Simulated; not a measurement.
ZnPt:

```
CELL_PARAMETERS angstrom
2.86400 0.00000 0.00000
0.00000 2.86400 0.00000
0.00000 0.00000 3.51000
ATOMIC_POSITIONS crystal
Pt 0.00000 0.00000 0.00000
Zn 0.50000 0.50000 0.50000
```

| Quantity | Value |
| --- | --- |
| Program | unnamed code |
| Task | relaxation of cell and atoms |
| Functional | LDA |
| Potentials or basis | all-electron LAPW, scalar-relativistic |
| Basis error allowed | 0.001 eV/atom |
| k mesh | 9 × 9 × 8 |
| Occupations | fermi-dirac, width 0.05 eV |
| Spin | no spin polarisation |

At the start: volume 14.40 Å³/atom.

Question: Where does the relaxation end?

Answer: Over 6 steps the energy falls by 29.4 meV/atom and the volume is 13.59 Å³/atom (-5.6 %); space group P4/mmm (No. 123, to 0.05 Å).

Step by step:
```csv
step,energy change (eV),largest force (eV/Å),volume (Å³)
1,0.0000,0.0000,28.79
2,-0.0340,0.0000,26.28
3,-0.0581,0.0000,27.30
4,-0.0587,0.0000,27.20
5,-0.0587,0.0000,27.18
6,-0.0587,0.0000,27.18
```

Final structure:
```
CELL_PARAMETERS angstrom
2.82125 0.00000 0.00000
0.00000 2.82125 0.00000
0.00000 0.00000 3.41466
ATOMIC_POSITIONS crystal
Pt 0.00000 0.00000 0.00000
Zn 0.50000 0.50000 0.50000
```

The LDA cell relaxation behind this (2 atoms in its input) needed 91 s on one thread of Arm Neoverse V2, with a peak memory of 0.47 GiB. Command: `dft run input.yaml --threads 1 --pin off --max-ram 3072MiB --backend cpu --events-out ev --progress --plain --runs-dir out`. The host was shared with other jobs. The program was a development build.
